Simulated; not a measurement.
A (102) slab of Ti (P6_3/mmc (No. 194)), 14 planes, outer planes Ti (top) and Ti (bottom), with 14 atoms (Ti14) in a surface cell of A = 19.739 Å², as cut from the bulk:

```yaml
crystal:
  lattice:
    - [2.90044, 0.00000, 0.00000]
    - [0.00000, 6.80550, 0.00000]
    - [0.00000, 0.00000, 25.73181]
  atoms:
    - { symbol: Ti, position: [0.50000, 0.97705, 0.29147] }
    - { symbol: Ti, position: [0.50000, 0.56787, 0.31342] }
    - { symbol: Ti, position: [0.00000, 0.24950, 0.35732] }
    - { symbol: Ti, position: [0.00000, 0.84032, 0.37927] }
    - { symbol: Ti, position: [0.50000, 0.52196, 0.42317] }
    - { symbol: Ti, position: [0.50000, 0.11278, 0.44512] }
    - { symbol: Ti, position: [0.00000, 0.79442, 0.48902] }
    - { symbol: Ti, position: [0.00000, 0.38524, 0.51098] }
    - { symbol: Ti, position: [0.50000, 0.06688, 0.55488] }
    - { symbol: Ti, position: [0.50000, 0.65769, 0.57683] }
    - { symbol: Ti, position: [0.00000, 0.33933, 0.62073] }
    - { symbol: Ti, position: [0.00000, 0.93015, 0.64268] }
    - { symbol: Ti, position: [0.50000, 0.61179, 0.68658] }
    - { symbol: Ti, position: [0.50000, 0.20261, 0.70853] }
```

The calculation used DFT PBEsol, scalar-relativistic, plane waves, PAW. Cutoff 420 eV; k points 12×5×1 on the computed 14-atom cell (Γ-centred); Gaussian smearing, width 0.10 eV; no spin polarisation. The cell repeats along c with a dipole correction in the vacuum.

Against the same 14 atoms in the bulk, the slab as cut lies 5.689 eV higher and the relaxed slab 5.363 eV higher.

(1) Work out the surface energy before and after relaxation.

(2) What is the ideal work of this cut, per area?

## Answers

(1) The slab has two faces, so γ = (E_slab − N·E_bulk)/(2A), the mean of both. As cut: 5.689/(2 × 19.739) = 0.1441 eV/Å², and 1 eV/Å² = 16.02 J/m², so γ = 2.31 J/m². Relaxed: 5.363/(2 × 19.739) = 0.1358 eV/Å² = 2.18 J/m². Relaxation recovers 6 % of the cost of cutting.

(2) Griffith's ideal work is 2γ: 4.62 J/m² if the new faces stay rigid, 4.35 J/m² if they relax. Other cuts parallel to this plane can cost less. One thickness was run, 14 planes, so γ can still shift with it.

Most of the cost of this cut is electronic and remains after the atoms relax: the surface energy falls only from 2.31 to 2.18 J/m². Cohesion in titanium comes largely from a partly filled d band. Surface atoms lose neighbours, so their local d band narrows and bonding energy is lost. Their remaining bonds strengthen in compensation, which typically draws the outer planes of a transition metal inward, but such small shifts cannot replace the missing neighbours.

The coordinates show that the planes alternate between narrow and wide spacings and that the cut runs through a wide one, which probably makes it the less costly of the two flat terminations. The two faces of the unrelaxed slab are also related by inversion, so the averaged surface energy as cut is that of each face, not a compromise between different terminations.

The ideal work covers only the creation of the new surfaces; the fracture energy of ductile titanium would also include the usually much larger plastic work of slip and twinning.

Wall times, where recorded: PBEsol cell relaxation (2 atoms), 20 s on one thread of Intel Xeon 6975P-C (Granite Rapids); PBEsol single point (2 runs, 2 to 14 atoms), 6.7 to 67 s each on 2 threads of Arm Neoverse V2; PBEsol relaxation (14 atoms), 8.8 min on 2 threads of Arm Neoverse V2. Launch command of the longest: `dft run input.yaml --threads 2 --pin off --max-ram 5120MiB --backend cpu --events-out ev --progress --plain --runs-dir out`. The times give a sense of scale, and aren't a controlled comparison. The hosts were shared with other jobs. The program was a development build.
